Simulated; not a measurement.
The system is MnPt3.

```xyz
4
Lattice="3.9000 0.0000 0.0000 0.0000 3.9000 0.0000 0.0000 0.0000 3.9000" Properties=species:S:1:pos:R:3 pbc="T T T"
Pt    1.9500    1.9500    0.0000
Pt    1.9500    0.0000    1.9500
Pt    0.0000    1.9500    1.9500
Mn    0.0000    0.0000    0.0000
```

Base run:

* Program: an electronic-structure code
* Functional: PBEsol
* Potentials or basis: built-in PAW
* Cutoff: 420 eV (not typed: the program's choice for these potentials)
* k mesh: 6 × 6 × 6
* Occupations: fermi-dirac, width 0.05 eV
* Spin: collinear spin, ferromagnetic start
* Starting moments: [0.0, 0.0, 0.0, 6.0] μB
* Fixed moment: 6 μB

Its results: pressure 0.0 GPa; site moments Pt +0.61; Mn +3.96 μB.

The run is repeated on the same cell with these changes: fixed moment from 6 μB to 8 μB; moments at the start from [0.0, 0.0, 0.0, 6.0] to [0.0, 0.0, 0.0, 8.0]. What comes out?

Pressure 10.8 GPa; site moments Pt +1.05; Mn +4.27 μB.

Caveats: the total moment is fixed, so each spin has its own Fermi level; the PAW data sets come from PBE, with cores solved anew for the run's functional, which leaves a small shift of forces and pressure; the thresholds are loose for stress.

Cost: of two timed runs behind this (PBEsol single point; inputs of 4 atoms), the shorter needed 9 s of wall time and the longer 15 s, on 2 threads of Intel Xeon at 2.5 GHz (Skylake/Cascade Lake). The hosts were shared with other jobs. The program was a development build.
